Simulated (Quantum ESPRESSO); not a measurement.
Runs of Quantum ESPRESSO 7.5 on NbRh. It takes space group P4/mmm (No. 123, tetragonal). Conventional cell: a = 2.842 Å, b = 2.842 Å, c = 3.809 Å, α = 90.00°, β = 90.00°, γ = 90.00°. Rh (site symmetry 4/mmm) has 8 Nb at 2.77 Å and 4 Rh at 2.84 Å as nearest neighbours. Nb (site symmetry 4/mmm) is surrounded by 8 Rh at 2.77 Å and 4 Nb at 2.84 Å. 

```tsv
task	level	potentials or basis	cell	k mesh	cutoff (eV)	SCF threshold	form of the LDA correlation	symmetry	mesh quality	gap on the mesh (eV)	pressure (GPa)	V0 of scaled cells (Å³/atom)	B0 (GPa)
equation of state	PBEsol	GBRV 1.5 PBEsol	as given	9 × 9 × 7	612	4e-10 Ry	-	-	not flagged	-	-	15.31	244
single point	PBEsol	GBRV 1.5 PBEsol	as given	9 × 9 × 7	612	4e-10 Ry	-	-	not flagged	none	-1.3	-	-
equation of state	LDA	GBRV 1.5 LDA	as given	9 × 9 × 7	612	4e-10 Ry	PZ81	-	not flagged	-	-	15.02	(a)
band structure	PBEsol	GBRV 1.5 PBEsol	as given	9 × 9 × 7	612	4e-10 Ry	-	-	not flagged	none	-1.3	-	-
equation of state	r2SCAN	SG15 PBE 1.2	as given	6 × 6 × 5	952	1e-08 Ry	-	off	coarse	-	-	(b)	239
single point	PBEsol	GBRV 1.5 PBEsol	atoms moved at random, drawn with an rms of 0.05 Å	9 × 9 × 7	612	4e-10 Ry	-	-	not flagged	none	-0.7	-	-
```

Alike in all rows: no spin polarisation; smearing fermi-dirac 0.05 eV.

Q: Fill in the values left out.

A: (a) 258; (b) 15.62.

Caveats: some runs use coarse meshes; the cell was scaled at fixed shape and fractional positions, which overstates the stiffness of a crystal with free parameters, most of all of layers and chains (some runs); the potentials were made for another functional, which shifts forces and pressure (some runs).

A k mesh can miss the band edges, and the runs leave out spin-orbit coupling on Nb, Rh.

A gap of «none» marks a metal or a gap under the smearing width.

Wall time of the runs with 2 atoms in the input: PBEsol band structure, 18 s; PBEsol single point (2 runs), 13 to 38 s each; LDA equation of state, 71 s; PBEsol equation of state, 74 s; r2SCAN equation of state, 8.9 min. They ran on 2 MPI ranks of Arm Neoverse V2. Launch command of the longest: `OMP_NUM_THREADS=1 mpirun -n 2 pw.x -nk 2 -in pw.in > pw.out`. The times give a sense of scale, and aren't a controlled comparison. The hosts were shared with other jobs, which can slow a run.
